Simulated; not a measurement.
# CrAu4

Computed with an electronic-structure code (plane waves, PAW, 420 eV cutoff): PBE, scalar-relativistic, collinear spin, 8×8×4 k-mesh, Gaussian smearing of 0.05 eV. The datasets are the program's generated set soft_2.

```cif
data_structure
_symmetry_space_group_name_H-M 'P 1'
_symmetry_Int_Tables_number 1
_cell_length_a 6.4923
_cell_length_b 6.4923
_cell_length_c 10.0638
_cell_angle_alpha 49.826
_cell_angle_beta 49.826
_cell_angle_gamma 90.000
_cell_volume 173.69
loop_
_atom_site_label
_atom_site_type_symbol
_atom_site_fract_x
_atom_site_fract_y
_atom_site_fract_z
_atom_site_occupancy
Au1 Au 0.39677 0.20337 0.00000 1
Au2 Au 0.60323 0.79663 0.50000 1
Au3 Au 0.79663 0.39677 0.50000 1
Au4 Au 0.20337 0.60323 0.00000 1
Cr1 Cr 0.00000 0.00000 0.00000 1
Au5 Au 0.39677 0.20337 0.50000 1
Au6 Au 0.60323 0.79663 0.00000 1
Au7 Au 0.79663 0.39677 0.00000 1
Au8 Au 0.20337 0.60323 0.50000 1
Cr2 Cr 0.00000 0.00000 0.50000 1
```

The chain of runs began from a structure of the Materials Project database, expanded in volume; all values here are this work's own. Such entries can be computed or ordered models and not known phases.

Magnetic state: antiferromagnetic, site spin moments Cr 3.59, -3.59 μB.

The geometry was relaxed with PBE and stays fixed; the gap of the first row includes a band path, the others are on their meshes. A negative pressure means that the level wants a smaller cell.

```csv
level,k-mesh,gap (eV),P (GPa),largest spin moment (μB)
PBE,8×8×4,metal,0.0,3.59
```

(1) And under PBEsol (8×8×4): gap, the largest spin moment, pressure?

(2) What do the gap, the largest spin moment and the pressure become under LDA (8×8×4)?

Answers:

(1) Gap zero (metallic), pressure -7.6 GPa, largest spin moment 3.55 μB.

(2) Gap zero (metallic), pressure -12.3 GPa, largest spin moment 3.48 μB.

**Why the levels differ.**

To first order a pressure P at this geometry moves the equilibrium volume by ΔV/V ≈ P/B0, with B0 = 132 GPa from PBE's equation of state: PBEsol −7.63/132.1 = −5.8 %, about 16.4 Å³/atom; LDA −12.25/132.1 = −9.3 %, about 15.8 Å³/atom (from 17.37). These are estimates, not relaxations, and those over 6 % overshoot where the cell shrinks, since it stiffens.

The pressures rise from LDA over PBEsol to PBE. The gradient terms favour an uneven density and so weaken the binding; PBEsol's are smaller than PBE's, and LDA has none.

No row holds spin–orbit coupling, which matters for elements this heavy.

The run wasn't fully tested for a lower electronic state.

Pressures are a third of the stress tensor's trace.

CrAu4 is a metal with large local moments on chromium, and these barely depend on the functional: 3.59 μB in PBE, 3.55 in PBEsol and 3.48 in LDA. The likely reason is that gold's 5d shell is essentially full and lies well below the Fermi level, so the Cr 3d states broaden mainly through hybridization with gold's sp band. They stay narrow enough for intra-atomic exchange to split them strongly, while the remaining mixing keeps the moment from reaching an integer atomic value.

Because the geometry is fixed, the small decrease towards LDA reflects the functional's weaker spin polarization and not compression. Relaxation to the smaller PBEsol or LDA volumes would probably lower the moment further, as Cr–Au overlap grows. PBE is known to underbind gold, so its cell is probably too large and the PBEsol estimate more realistic. The size of the moments says nothing about the strength of the coupling between them, and so gives no ordering temperature.

Cost: 10 of the runs behind this (inputs of 10 atoms) took 36 s to 3.3 min of wall time each (median 90 s), on 4 threads of Arm Neoverse V2. Among them: LDA single point, 36 s; PBEsol single point, 38 s; PBE fixed-volume relaxation (7 runs), 81 s to 2.7 min each. Launch command: `dft run input.yaml --threads 4 --pin off --max-ram 7168MiB --backend cpu --events-out ev --progress --plain --runs-dir out`. This isn't a like-for-like benchmark. The hosts were shared, and the program was a development build.
